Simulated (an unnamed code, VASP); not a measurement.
Two plane-wave programs on HgSe

```xyz
2
Lattice="0.0000 3.0390 3.0390 3.0390 0.0000 3.0390 3.0390 3.0390 0.0000" Properties=species:S:1:pos:R:3 pbc="T T T"
Hg    0.0000    0.0000    0.0000
Se    4.5585    4.5585    4.5585
```

Alike in both runs: task single point; functional PBE; k mesh 8 × 8 × 8; occupations gaussian, width 0.017 eV; no spin polarisation.

|  | VASP | unnamed code |
| --- | --- | --- |
| version | VASP 6.6.1 | unnamed code |
| potentials or method | VASP PAW PBE potentials, release 64 (Hg, Se) | unnamed-code PAW |
| plane-wave cutoff (eV) | 520 | 420 |
| valence electrons in the cell | 18 | 36 |

VASP gave:

| Quantity | Value |
| --- | --- |
| gap on the k mesh at the Fermi level (eV) | none |
| pressure (GPa) | 5.0 |

Question: Estimate the unnamed code's values.

Answer: gap on the k mesh at the Fermi level (eV): none; pressure (GPa): 4.7.

A gap of «none» marks a metal or a gap that the smearing closes. The two sets of potentials don't hold the same shells in valence.

Spin-orbit coupling is left out, which matters for the levels of Hg.

Cost of the runs:

|  | VASP | unnamed code |
| --- | --- | --- |
| wall time | not given | 2.6 s |
| run on | 1 core | 2 threads |
| processor | Intel Xeon Platinum 8259CL (Skylake/Cascade Lake) | Intel Xeon at 2.5 GHz (Skylake/Cascade Lake) |
| launch command | `mpirun -np 1 vasp_std > vasp.out` | `dft run input.yaml --threads 2 --pin off --max-ram 5632MiB --backend cpu --events-out ev --progress --plain --runs-dir out` |

Each run was timed once on a host shared with other jobs, which can slow it. A time includes anything else that the run computed. The unnamed code was a development build. These times show the scale of the cost.
